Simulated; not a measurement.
# CuF2 (I4/mmm): notebook

The runs below take CuF2 through band structure, with PBEsol.

Everything below comes from runs of the program. Logs are shortened: lines on timing, memory, paths and dates and some standing lists are left out, and cuts for length are marked.

## 1. The crystal as given

It takes space group I4/mmm (No. 139, tetragonal). The conventional cell has a = 3.733 Å, b = 3.733 Å, c = 11.934 Å, α = 90.00°, β = 90.00°, γ = 90.00°. Around Cu (site symmetry 4/mmm) lie 4 F at 1.87 Å. F (site symmetry mmm) is surrounded by 2 Cu at 1.87 Å.

The cell comes from a database or a generator and needn't be the stable form of this composition.

## 2. Band structure, PBEsol

Input file input.yaml:

```yaml
crystal:
  lattice:
    - [-1.866399, 1.866399, 5.966931]
    - [1.866399, -1.866399, 5.966931]
    - [1.866399, 1.866399, -5.966931]
  atoms:
    - { symbol: Cu, position: [0.0, 0.0, 0.0] }
    - { symbol: F, position: [0.0, 0.5, 0.5] }
    - { symbol: F, position: [0.5, 0.0, 0.5] }
kpoints:
  mp_grid: { grid: [10, 10, 10] }
  band_path:
    path:
      - [0.0, 0.0, 0.0]
      - [-0.5, 0.5, 0.0]
      - [-0.5, 0.5, -0.0489189311]
      - [-0.2744594655, 0.2744594655, -0.2744594655]
      - [0.0, 0.0, 0.0]
      - [0.5, 0.5, -0.5]
      - [0.2744594655, 0.7255405345, -0.7255405345]
      - [0.0, 0.5, -0.5]
    npoints: 8
scf:
  occupations: { method: fermi_dirac, width: 0.05 }
hamiltonian:
  xc: pbesol
  pseudopotentials: { kind: all_electron, lapw: { basis_error: 0.002 } }
output:
  forces: true
  stress: true
  eigenvalues: true
```

Potentials or basis: all-electron LAPW, scalar-relativistic.

On the command line:

```bash
> dft run input.yaml --threads 2 --pin off --max-ram 8192MiB --backend cpu --events-out ev --progress --plain --runs-dir out
```

What it wrote:

```text
Warning: RAYON_NUM_THREADS=2 ignored (pool sized by the plan → 2); use --threads N
LAPW: plane waves up to 10.980 Å⁻¹, error target 2.0e-3 eV per atom; small_component_spin mean_spin; F in spheres of 0.845 Å, 9 of its electrons in bands, Dirac shells []; Cu in spheres of 1.021 Å, 19 of its electrons in bands, Dirac shells [] (how accurate: hamiltonian.pseudopotentials.lapw.basis_error, Limitations)
Engine: dft, x86_64-unknown-linux-gnu
Pseudopotentials: kind: all_electron
Pseudopotential: Cu, LAPW, valence charge 19, lapw/all_electron/scalar/gaussian/Cu, Koelling and Harmon's equation, gaussian nucleus
Pseudopotential: F, LAPW, valence charge 9, lapw/all_electron/scalar/gaussian/F, Koelling and Harmon's equation, gaussian nucleus
Functional definition: PBEsol
  exchange = pbesol_x
  correlation = pbesol_c
Crystal: 3 atoms, lattice volume = 83.142 Å³
Basis set: ecut = 459.3741910404358 eV, 1897 PW (Γ), FFT grids on a1+a3, a2+a3, a3, exchange–correlation at level 2
Bands: 23, of which v1, the nominal top of the filled ones, is band 19 counted from 1 (18 counted from 0)
Symmetry: 16 space group operations
Space group: I4/mmm (ITA 139), of the structure as read, at distance tolerance 4.4e-5 Å
k-points: 102 of 1000
Non-local potential: Cu, projectors of the file, none
Non-local potential: F, projectors of the file, none
Initial density: superposition of atomic densities (chi_scale 0.1, normalization cell, long waves kept (reshape's long-wave potential 0.10 eV rms))
Initial wavefunctions: plane waves of lowest kinetic energy (no species holds an atomic orbital)
Functional: x = pbesol(κ = 0.804, μ = 0.12345679012345678), c = pbesol(β = 0.046)
iter 1 solved again at ethr=1.44e-2 eV; its pass at ethr=1.00e-1 eV (dr2=5.32e0 eV) is discarded
SCF iter   1: F=—  HF=-50421.406312 eV  |F-HF|=—  |Δ(HF+E_count)|=         —  Δρ=7.31e-2  dr2=5.32e0  ethr=1.44e-2  ⟨swp⟩=2.0  Hψ=15817  notcnv=0
preconditioner: auto → LDOS  [metal: Δε(μ)=0.041 eV  Ē_g=13.952 eV  σ=0.050 eV  W_gap=0.20  n_scr=24 (ndim 8)  ℏωp=20.4 eV  f_vac=0.563  D(μ)=1.62/eV (n_scr^D=10)  β→1.0]
iter 2 solved again at ethr=6.88e-4 eV; its pass at ethr=1.44e-2 eV (dr2=2.54e-1 eV) is discarded
SCF iter   2: F=—  HF=-50418.459462 eV  |F-HF|=—  |Δ(HF+E_count)|=    2.95e0  Δρ=2.17e-2  dr2=2.54e-1  ethr=6.88e-4  ⟨swp⟩=2.0  Hψ=12503  notcnv=0
SCF iter   3: F=—  HF=-50418.254161 eV  |F-HF|=—  |Δ(HF+E_count)|=   2.05e-1  Δρ=1.60e-2  dr2=2.04e-1  ethr=6.86e-4  ⟨swp⟩=3.1  Hψ=8293  notcnv=0
SCF iter   4: F=—  HF=-50418.086401 eV  |F-HF|=—  |Δ(HF+E_count)|=         —  Δρ=3.11e-3  dr2=8.00e-3  ethr=5.50e-4  ⟨swp⟩=3.0  Hψ=7949  notcnv=0
the basis was enlarged: its passes take 293.7 KiB over the memory plan, 2 of 2 planned eigensolver slots
SCF iter   5: F=—  HF=-50418.076370 eV  |F-HF|=—  |Δ(HF+E_count)|=   1.00e-2  Δρ=8.57e-4  dr2=2.44e-4  ethr=2.16e-5  ⟨swp⟩=3.0  Hψ=8095  notcnv=0
SCF iter   6: F=—  HF=-50418.076478 eV  |F-HF|=—  |Δ(HF+E_count)|=   1.08e-4  Δρ=3.10e-4  dr2=4.74e-5  ethr=6.60e-7  ⟨swp⟩=3.0  Hψ=8020  notcnv=0
SCF iter   7: F=—  HF=-50418.076484 eV  |F-HF|=—  |Δ(HF+E_count)|=   6.46e-6  Δρ=7.22e-5  dr2=2.52e-6  ethr=1.28e-7  ⟨swp⟩=3.0  Hψ=7417  notcnv=0
SCF iter   8: F=-50418.076489 eV  HF=-50418.076489 eV  |F-HF|=8.67e-9  |Δ(HF+E_count)|=   5.24e-6  Δρ=8.74e-6  dr2=4.90e-8  ethr=6.80e-9  ⟨swp⟩=3.0  Hψ=7037  notcnv=0
SCF 1 converged in 8 iterations: F = -50418.076489 eV  dr2 = 4.90e-8
NSCF: frozen V_eff on 57 k-points
SCF converged after 8 iterations
Free energy (F): -50418.076489 eV
Harris-Foulkes:  -50418.076489 eV  (|F-HF|=8.67e-9)
Internal energy: -50418.067409 eV  (E = F + TS)
E sigma→0 (E₀):  -50418.071949 eV
Entropy (-TS):   -0.009081 eV (-3.027 meV/atom)
Fermi energy:    -1.444385 eV
--- Per-component energies (eV) ---
  E_band       = -3445.195195
  E_kinetic    = 51178.065275
  E_xc         = -2350.225828
  E_electrostatic = -99245.906855  (all electrons and nuclei)
  E_smearing   = -0.009081  (= −TS)
  E_closure    = 0.000000  (closes the sum)
  E_atoms      = -50405.792374  (free atoms, spherical and without spin; not in F)
  Σ components = -50418.076489   (vs F -50418.076489, Δ=0.00e0)
  Basis errors (estimates in eV, not in F): energy 1.0e-3 per atom: plane waves 9.7e-4 (6.1e-4 summed), levels above the bands 2.4e-92, relativity 1.7e-7, radial functions 5.3e-5, core shells 3.4e-8; eigenvalues (radial functions only) 6.2e-6; not estimated: angular momenta, meshes, grids; target (lapw.basis_error) 2.0e-3; muffin-tin radii F 0.845 Å, Cu 1.021 Å
--- Forces (eV/Å), atoms counted from 1 ---
  atom   1  Cu    -0.00000000     0.00000000     0.00000000
  atom   2  F      0.00000000     0.00000000     0.00000000
  atom   3  F      0.00000000     0.00000000     0.00000000
  max |Σ_I F_I| component: 1.49e-30 eV/Å
--- Stress (GPa, compression-positive) ---
       -1.833727       0.000000      -0.000000
        0.000000      -1.833727       0.000000
       -0.000000       0.000000      -0.019748
  P = ⅓ Tr σ = -1.2291 GPa (-12.291 kbar)
--- Band table (eV; the first three rows and the last of 102) ---
  k-point 0: bands = ["-653.1456", "-653.1456", "-112.9561", "-70.7112", "-70.7112", "-70.0365", "-23.9192", "-23.2034", "-6.5687", "-6.5687", "-5.1656", "-4.0806", "-3.8638", "-3.8638", "-3.3802", "-3.0200", "-3.0200", "-2.8921", "-2.8393", "2.2784", "6.1975", "6.7778", "11.0702"]
  k-point 1: bands = ["-653.1456", "-653.1456", "-112.9561", "-70.7113", "-70.7113", "-70.0365", "-23.8712", "-23.2209", "-6.7759", "-6.6888", "-5.1797", "-4.4280", "-4.2770", "-3.9332", "-3.0217", "-2.9237", "-2.8363", "-2.7824", "-2.4700", "2.6116", "6.2541", "7.0315", "10.9325"]
  k-point 2: bands = ["-653.1456", "-653.1456", "-112.9561", "-70.7115", "-70.7115", "-70.0365", "-23.7423", "-23.2663", "-7.2981", "-6.9902", "-5.2460", "-5.2105", "-4.6392", "-3.8360", "-2.7143", "-2.6696", "-2.5933", "-2.5074", "-1.6283", "3.4744", "6.3712", "7.7162", "10.2267"]
  k-point 101: bands = ["-653.1456", "-653.1456", "-112.9561", "-70.7112", "-70.7112", "-70.0365", "-23.9192", "-23.2034", "-6.5689", "-6.5689", "-5.1853", "-4.0793", "-3.8639", "-3.8639", "-3.3802", "-3.0196", "-3.0196", "-2.8921", "-2.8264", "2.9764", "3.9679", "9.8947", "10.5971"]
```

It took 29 s on 2 threads of Intel Xeon 6975P-C (Granite Rapids), shared host; peak memory 1.1 GiB.

Results:

- Free energy: -50418.0765 eV
- Pressure: -1.2 GPa
- Band gap along the path: none (metal or under the smearing width)

Levels at the corners of the path, in eV from the Fermi level:
| point | band 15 | band 16 | band 17 | band 18 | band 19 | band 20 | band 21 | band 22 | band 23 |
| --- | --- | --- | --- | --- | --- | --- | --- | --- | --- |
| Γ | -1.94 | -1.58 | -1.58 | -1.45 | -1.39 | 3.72 | 7.64 | 8.22 | 12.51 |
| X | -1.10 | -0.57 | -0.52 | -0.52 | 1.73 | 7.62 | 8.83 | 9.72 | 10.94 |
| Y | -1.10 | -0.59 | -0.55 | -0.54 | 1.66 | 7.56 | 8.69 | 9.79 | 10.60 |
| S | -1.57 | -1.37 | -0.75 | -0.55 | -0.20 | 6.87 | 6.91 | 8.46 | 10.02 |
| Γ | -1.94 | -1.58 | -1.58 | -1.45 | -1.39 | 3.72 | 7.64 | 8.22 | 12.51 |
| Z | -1.94 | -1.58 | -1.58 | -1.45 | -1.38 | 4.42 | 5.41 | 11.34 | 12.04 |
| S1 | -1.57 | -1.37 | -0.75 | -0.55 | -0.20 | 6.87 | 6.91 | 8.46 | 10.02 |
| N | -1.57 | -1.37 | -0.74 | -0.53 | -0.19 | 6.76 | 7.11 | 8.88 | 9.37 |

Caveat: an odd number of electrons without spin polarisation forces a metal; a magnetic or distorted state may lie lower; the run has no spin polarisation; semilocal functionals often make such compounds metallic where correlation or magnetic order opens a gap, which also shifts bond lengths.

## 3. Band structure, PBEsol

Edit input.yaml of step 2 so:

```diff
@@ -26,3 +26,6 @@
   xc: pbesol
-  pseudopotentials: { kind: all_electron, lapw: { basis_error: 0.002 } }
+  pseudopotentials:
+    kind: all_electron
+    lapw: { basis_error: 0.002 }
+    relativity: none
 output:
```

Potentials or basis: all-electron LAPW, non-relativistic.

On the command line:

```bash
> dft run input.yaml --threads 2 --pin off --max-ram 8192MiB --backend cpu --events-out ev --progress --plain --runs-dir out
```

Wall time 29 s (2 threads of Intel Xeon 6975P-C (Granite Rapids), shared host); peak memory 1.1 GiB.

It converged, with:

- Free energy: -50017.7847 eV
- Pressure: -0.7 GPa
- Band gap along the path: none (metal or under the smearing width)

Stress tensor (GPa, compression positive):
```
-1.00  0.00  0.00
 0.00 -1.00  0.00
 0.00  0.00 -0.02
```

Levels at the corners of the path, in eV from the Fermi level:
| point | band 16 | band 17 | band 18 | band 19 | band 20 | band 21 | band 22 | band 23 |
| --- | --- | --- | --- | --- | --- | --- | --- | --- |
| Γ | -1.64 | -1.64 | -1.51 | -1.46 | 3.90 | 7.72 | 8.50 | 12.64 |
| X | -0.62 | -0.56 | -0.56 | 1.70 | 7.74 | 9.00 | 9.79 | 11.05 |
| Y | -0.63 | -0.59 | -0.58 | 1.63 | 7.67 | 8.87 | 9.85 | 10.68 |
| S | -1.44 | -0.78 | -0.59 | -0.19 | 6.98 | 7.05 | 8.53 | 10.09 |
| Γ | -1.64 | -1.64 | -1.51 | -1.46 | 3.90 | 7.72 | 8.50 | 12.64 |
| Z | -1.64 | -1.64 | -1.51 | -1.45 | 4.70 | 5.46 | 11.61 | 12.16 |
| S1 | -1.44 | -0.78 | -0.59 | -0.19 | 6.98 | 7.05 | 8.53 | 10.09 |
| N | -1.44 | -0.76 | -0.57 | -0.17 | 6.91 | 7.18 | 8.96 | 9.48 |

Caveat: an odd number of electrons without spin polarisation forces a metal; a magnetic or distorted state may lie lower; the run has no spin polarisation; semilocal functionals often make such compounds metallic where correlation or magnetic order opens a gap, which also shifts bond lengths.

## 4. Band structure, PBEsol

Edit input.yaml of step 3 so:

```diff
@@ -26,6 +26,3 @@
   xc: pbesol
-  pseudopotentials:
-    kind: all_electron
-    lapw: { basis_error: 0.002 }
-    relativity: none
+  pseudopotentials: { kind: all_electron, datasets: crystal }
 output:
```

Potentials or basis: all-electron PAW datasets made for the crystal.

On the command line:

```bash
> dft run input.yaml --threads 2 --pin off --max-ram 8192MiB --backend cpu --events-out ev --progress --plain --runs-dir out
```

It took 17 s on 2 threads of Intel Xeon 6975P-C (Granite Rapids), shared host; peak memory 1.1 GiB.

It converged, with:

* Free energy: -50418.0789 eV
* Pressure: -1.2 GPa
* Band gap along the path: none (metal or under the smearing width)

Stress tensor (GPa, compression positive):
```
-1.84  0.00  0.00
 0.00 -1.84  0.00
 0.00  0.00 -0.02
```

Levels at the corners of the path, in eV from the Fermi level:
| point | band 11 | band 12 | band 13 | band 14 | band 15 | band 16 |
| --- | --- | --- | --- | --- | --- | --- |
| Γ | -1.58 | -1.45 | -1.39 | 3.72 | 7.64 | 8.22 |
| X | -0.52 | -0.52 | 1.73 | 7.62 | 8.83 | 9.72 |
| Y | -0.55 | -0.54 | 1.66 | 7.56 | 8.69 | 9.79 |
| S | -0.75 | -0.55 | -0.20 | 6.87 | 6.91 | 8.46 |
| Γ | -1.58 | -1.45 | -1.39 | 3.72 | 7.64 | 8.22 |
| Z | -1.58 | -1.45 | -1.38 | 4.42 | 5.41 | 11.34 |
| S1 | -0.75 | -0.55 | -0.20 | 6.87 | 6.91 | 8.46 |
| N | -0.74 | -0.53 | -0.19 | 6.76 | 7.11 | 8.88 |

Caveat: an odd number of electrons without spin polarisation forces a metal; a magnetic or distorted state may lie lower; the run has no spin polarisation; semilocal functionals often make such compounds metallic where correlation or magnetic order opens a gap, which also shifts bond lengths.

## 5. Band structure, PBEsol

Edit input.yaml of step 4 so:

```diff
@@ -26,3 +26,6 @@
   xc: pbesol
-  pseudopotentials: { kind: all_electron, datasets: crystal }
+  pseudopotentials:
+    kind: all_electron
+    lapw: { basis_error: 0.002 }
+    dirac_shells: { Cu: ["2p"] }
 output:
```

Potentials or basis: all-electron LAPW, inner shells corrected to Dirac's equation.

On the command line:

```bash
> dft run input.yaml --threads 2 --pin off --max-ram 8192MiB --backend cpu --events-out ev --progress --plain --runs-dir out
```

What it wrote:

```text
Warning: RAYON_NUM_THREADS=2 ignored (pool sized by the plan → 2); use --threads N
LAPW: plane waves up to 10.980 Å⁻¹, error target 2.0e-3 eV per atom; small_component_spin mean_spin; F in spheres of 0.845 Å, 9 of its electrons in bands, Dirac shells []; Cu in spheres of 1.021 Å, 19 of its electrons in bands, Dirac shells [2p] (how accurate: hamiltonian.pseudopotentials.lapw.basis_error, Limitations)
[... 2 set-up lines as earlier in the session ...]
Pseudopotential: Cu, LAPW, valence charge 19, lapw/all_electron/scalar/gaussian/Cu, Koelling and Harmon's equation with Dirac's for 2p, gaussian nucleus
[... 4 set-up lines as earlier in the session ...]
Crystal: 3 atoms, lattice volume = 83.142 Å³
Basis set: ecut = 459.3744564466766 eV, 1897 PW (Γ), FFT grids on a1+a3, a2+a3, a3, exchange–correlation at level 2
Bands: 23, of which v1, the nominal top of the filled ones, is band 19 counted from 1 (18 counted from 0)
[... 2 set-up lines as earlier in the session ...]
k-points: 102 of 1000
[... 5 set-up lines as earlier in the session ...]
iter 1 solved again at ethr=1.44e-2 eV; its pass at ethr=1.00e-1 eV (dr2=5.32e0 eV) is discarded
SCF iter   1: F=—  HF=-50422.657801 eV  |F-HF|=—  |Δ(HF+E_count)|=         —  Δρ=7.31e-2  dr2=5.32e0  ethr=1.44e-2  ⟨swp⟩=2.0  Hψ=15817  notcnv=0
preconditioner: auto → LDOS  [metal: Δε(μ)=0.041 eV  Ē_g=13.952 eV  σ=0.050 eV  W_gap=0.20  n_scr=24 (ndim 8)  ℏωp=20.4 eV  f_vac=0.563  D(μ)=1.62/eV (n_scr^D=10)  β→1.0]
iter 2 solved again at ethr=6.88e-4 eV; its pass at ethr=1.44e-2 eV (dr2=2.54e-1 eV) is discarded
SCF iter   2: F=—  HF=-50419.710927 eV  |F-HF|=—  |Δ(HF+E_count)|=    2.95e0  Δρ=2.17e-2  dr2=2.54e-1  ethr=6.88e-4  ⟨swp⟩=2.0  Hψ=12503  notcnv=0
SCF iter   3: F=—  HF=-50419.505637 eV  |F-HF|=—  |Δ(HF+E_count)|=   2.05e-1  Δρ=1.60e-2  dr2=2.04e-1  ethr=6.86e-4  ⟨swp⟩=3.1  Hψ=8293  notcnv=0
SCF iter   4: F=—  HF=-50419.337867 eV  |F-HF|=—  |Δ(HF+E_count)|=         —  Δρ=3.11e-3  dr2=8.00e-3  ethr=5.50e-4  ⟨swp⟩=3.0  Hψ=7949  notcnv=0
the basis was enlarged: its passes take 293.7 KiB over the memory plan, 2 of 2 planned eigensolver slots
SCF iter   5: F=—  HF=-50419.327832 eV  |F-HF|=—  |Δ(HF+E_count)|=   1.00e-2  Δρ=8.58e-4  dr2=2.44e-4  ethr=2.16e-5  ⟨swp⟩=3.0  Hψ=8095  notcnv=0
SCF iter   6: F=—  HF=-50419.327940 eV  |F-HF|=—  |Δ(HF+E_count)|=   1.08e-4  Δρ=3.10e-4  dr2=4.74e-5  ethr=6.60e-7  ⟨swp⟩=3.0  Hψ=8020  notcnv=0
SCF iter   7: F=—  HF=-50419.327946 eV  |F-HF|=—  |Δ(HF+E_count)|=   6.46e-6  Δρ=7.22e-5  dr2=2.52e-6  ethr=1.28e-7  ⟨swp⟩=3.0  Hψ=7417  notcnv=0
SCF iter   8: F=-50419.327951 eV  HF=-50419.327951 eV  |F-HF|=8.69e-9  |Δ(HF+E_count)|=   5.23e-6  Δρ=8.74e-6  dr2=4.89e-8  ethr=6.80e-9  ⟨swp⟩=3.0  Hψ=7037  notcnv=0
SCF 1 converged in 8 iterations: F = -50419.327951 eV  dr2 = 4.89e-8
NSCF: frozen V_eff on 57 k-points
SCF converged after 8 iterations
Free energy (F): -50419.327951 eV
Harris-Foulkes:  -50419.327951 eV  (|F-HF|=8.69e-9)
Internal energy: -50419.318871 eV  (E = F + TS)
E sigma→0 (E₀):  -50419.323411 eV
Entropy (-TS):   -0.009081 eV (-3.027 meV/atom)
Fermi energy:    -1.444480 eV
--- Per-component energies (eV) ---
  E_band       = -3445.175413
  E_kinetic    = 51184.325098
  E_xc         = -2350.324421
  E_electrostatic = -99253.319548  (all electrons and nuclei)
  E_smearing   = -0.009081  (= −TS)
  E_closure    = 0.000000  (closes the sum)
  E_atoms      = -50407.044086  (free atoms, spherical and without spin; not in F)
  Σ components = -50419.327951   (vs F -50419.327951, Δ=0.00e0)
  Basis errors (estimates in eV, not in F): energy 1.0e-3 per atom: plane waves 9.7e-4 (6.1e-4 summed), levels above the bands 2.4e-92, relativity 1.7e-7, radial functions 5.3e-5, core shells 3.4e-8; eigenvalues (radial functions only) 6.2e-6; not estimated: angular momenta, meshes, grids; target (lapw.basis_error) 2.0e-3; muffin-tin radii F 0.845 Å, Cu 1.021 Å
--- Forces (eV/Å), atoms counted from 1 ---
  atom   1  Cu     0.00000000    -0.00000000     0.00000000
  atom   2  F      0.00000000     0.00000000     0.00000000
  atom   3  F      0.00000000     0.00000000     0.00000000
  max |Σ_I F_I| component: 2.07e-30 eV/Å
--- Stress (GPa, compression-positive) ---
       -1.832668      -0.000000       0.000000
       -0.000000      -1.832668       0.000000
        0.000000       0.000000      -0.019748
  P = ⅓ Tr σ = -1.2284 GPa (-12.284 kbar)
--- Band table (eV; the first three rows and the last of 102) ---
  k-point 0: bands = ["-653.1455", "-653.1455", "-112.9538", "-70.7086", "-70.7086", "-70.0339", "-23.9192", "-23.2034", "-6.5686", "-6.5686", "-5.1656", "-4.0806", "-3.8638", "-3.8638", "-3.3803", "-3.0202", "-3.0202", "-2.8923", "-2.8394", "2.2785", "6.1976", "6.7780", "11.0703"]
  k-point 1: bands = ["-653.1455", "-653.1455", "-112.9538", "-70.7087", "-70.7087", "-70.0339", "-23.8711", "-23.2209", "-6.7758", "-6.6887", "-5.1796", "-4.4280", "-4.2769", "-3.9332", "-3.0218", "-2.9239", "-2.8365", "-2.7826", "-2.4701", "2.6117", "6.2542", "7.0317", "10.9325"]
  k-point 2: bands = ["-653.1455", "-653.1455", "-112.9538", "-70.7089", "-70.7089", "-70.0339", "-23.7422", "-23.2662", "-7.2980", "-6.9901", "-5.2460", "-5.2105", "-4.6392", "-3.8360", "-2.7145", "-2.6698", "-2.5934", "-2.5076", "-1.6284", "3.4745", "6.3713", "7.7164", "10.2267"]
  k-point 101: bands = ["-653.1455", "-653.1455", "-112.9538", "-70.7086", "-70.7086", "-70.0339", "-23.9191", "-23.2034", "-6.5688", "-6.5688", "-5.1853", "-4.0792", "-3.8638", "-3.8638", "-3.3803", "-3.0198", "-3.0198", "-2.8923", "-2.8266", "2.9766", "3.9679", "9.8948", "10.5973"]
```

It took 28 s on 2 threads of Intel Xeon 6975P-C (Granite Rapids), shared host; peak memory 1.1 GiB.

What came out:

```
Free energy             : -50419.3280 eV
Pressure                : -1.2 GPa
Band gap along the path : none (metal or under the smearing width)
```

Levels at the corners of the path, in eV from the Fermi level:
```csv
point,band 15,band 16,band 17,band 18,band 19,band 20,band 21,band 22,band 23
Γ,-1.94,-1.58,-1.58,-1.45,-1.39,3.72,7.64,8.22,12.51
X,-1.10,-0.57,-0.52,-0.52,1.73,7.62,8.83,9.72,10.94
Y,-1.10,-0.59,-0.55,-0.54,1.66,7.56,8.69,9.79,10.60
S,-1.57,-1.37,-0.75,-0.55,-0.20,6.87,6.91,8.46,10.02
Γ,-1.94,-1.58,-1.58,-1.45,-1.39,3.72,7.64,8.22,12.51
Z,-1.94,-1.58,-1.58,-1.45,-1.38,4.42,5.41,11.34,12.04
S1,-1.57,-1.37,-0.75,-0.55,-0.20,6.87,6.91,8.46,10.02
N,-1.57,-1.37,-0.74,-0.53,-0.19,6.76,7.11,8.88,9.37
```

Caveat: an odd number of electrons without spin polarisation forces a metal; a magnetic or distorted state may lie lower; the run has no spin polarisation; semilocal functionals often make such compounds metallic where correlation or magnetic order opens a gap, which also shifts bond lengths.

## 6. Overview

| potentials or basis | cutoff (eV) | basis error allowed | pressure (GPa) |
| --- | --- | --- | --- |
| all-electron LAPW, scalar-relativistic | 459 | 0.002 eV/atom | -1.2 |
| all-electron LAPW, non-relativistic | 459 | 0.002 eV/atom | -0.7 |
| all-electron PAW datasets made for the crystal | 500 | - | -1.2 |
| all-electron LAPW, inner shells corrected to Dirac's equation | 459 | 0.002 eV/atom | -1.2 |

Alike in all rows: task band structure; level PBEsol; no spin polarisation; cell as given; k mesh 10 × 10 × 10; smearing fermi-dirac 0.05 eV.

Caveats: an odd number of electrons without spin polarisation forces a metal; a magnetic or distorted state may lie lower; the run has no spin polarisation; semilocal functionals often make such compounds metallic where correlation or magnetic order opens a gap, which also shifts bond lengths.

Compare energies only between runs with the same functional and basis.
